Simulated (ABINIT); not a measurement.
HgTe:

```
Hg Te
1.0
     4.65544    0.00000    0.00000
    -2.32772    4.03173    0.00000
     0.00000    0.00000   10.42319
Hg Te
3 3
Direct
  0.68386 0.00000 0.33333
  0.00000 0.68386 0.66667
  0.31614 0.31614 0.00000
  0.51443 0.00000 0.83333
  0.00000 0.51443 0.16667
  0.48557 0.48557 0.50000
```

Measurements of this composition are mostly on another form, of space group No. 216.

* Program: ABINIT 10.8.3 (patched build)
* Task: relaxation of cell and atoms
* Functional: PBEsol
* Potentials or basis: JTH PAW PBE v2.0
* Cutoff: 517 eV
* k mesh: 7 × 7 × 3
* Occupations: fermi-dirac, width 0.05 eV
* Spin: no spin polarisation

At the start: pressure -1.4 GPa; volume 32.61 Å³/atom.

Where does the relaxation end?

Over 10 steps the energy falls by 21.3 meV/atom and the volume is 29.88 Å³/atom (-8.4 %); space group P3_121 (No. 152, to 0.05 Å).

Step by step:
```
step  energy change (eV)  largest force (eV/Å)  pressure (GPa)  volume (Å³)
   1              0.0000                0.0739           -1.42       195.64
   2             -0.0075                0.0985           -1.26       194.79
   3             -0.0676                0.2344            0.31       184.57
   4             -0.0907                0.1505            0.53       180.59
   5             -0.1180                0.0661            0.44       177.41
   6             -0.1258                0.0343            0.04       178.26
   7             -0.1271                0.0252           -0.06       179.07
   8             -0.1275                0.0082            0.04       179.11
   9             -0.1276                0.0010           -0.04       179.53
  10             -0.1276                0.0011            0.00       179.28
```

Final structure:
```
CELL_PARAMETERS angstrom
4.51066 0.00000 0.00000
-2.25533 3.90635 0.00000
0.00000 0.00000 10.17467
ATOMIC_POSITIONS crystal
Hg 0.64116 0.00000 0.33333
Hg 0.00000 0.64116 0.66667
Hg 0.35884 0.35884 0.00000
Te 0.54492 0.00000 0.83333
Te 0.00000 0.54492 0.16667
Te 0.45508 0.45508 0.50000
```

Caveat: the PAW data sets were made with another functional, which shifts forces and pressure a little.

Time and hardware: the PBEsol cell relaxation behind this (6 atoms in its input) took 12 min (wall time) on 4 MPI ranks of Arm Neoverse V2. Command: `mpirun --bind-to none -np 4 abinit run.abi > log 2>&1`. The host was shared with other jobs, which can slow a run.
